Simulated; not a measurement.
A run of the program:

File input.yaml:

```yaml
crystal:
  lattice:
    - [-2.0306114045, 2.0306114045, 6.530150366]
    - [2.0306114045, -2.0306114045, 6.530150366]
    - [2.0306114045, 2.0306114045, -6.530150366]
  atoms:
    - { symbol: Ba, position: [0.0, 0.0, 0.0] }
    - { symbol: Rh, position: [0.25, 0.75, 0.5] }
    - { symbol: Rh, position: [0.75, 0.25, 0.5] }
    - { symbol: As, position: [0.64524083, 0.64524083, 0.0] }
    - { symbol: As, position: [0.35475917, 0.35475917, 0.0] }
hamiltonian:
  xc: pbesol
  pseudopotentials: { kind: paw }
kpoints:
  mp_grid: { grid: [9, 9, 9] }
scf:
  occupations: { method: fermi_dirac, width: 0.05 }
output:
  forces: true
  stress: true
  eigenvalues: true
relax:
  f_tol: 0.01
  max_steps: 40
  cell: { stress_tol: 0.05, p_target: 2.0 }
```

Potentials or basis: built-in PAW.

The run is started by

```console
$ dft run input.yaml --threads 2 --pin off --max-ram 5632MiB --backend cpu --events-out ev --progress --plain --runs-dir out
```

Hardware: 2 threads of Arm Neoverse V1, on a shared host.

**Question.** How long does it take, and how much memory?

**Answer.** Wall time 96 s on 2 threads of Arm Neoverse V1, with other jobs on the host, peak memory 0.61 GiB. Counts: scf iterations 48, plane waves 1961, k points 75, bands 45, ion steps 7.
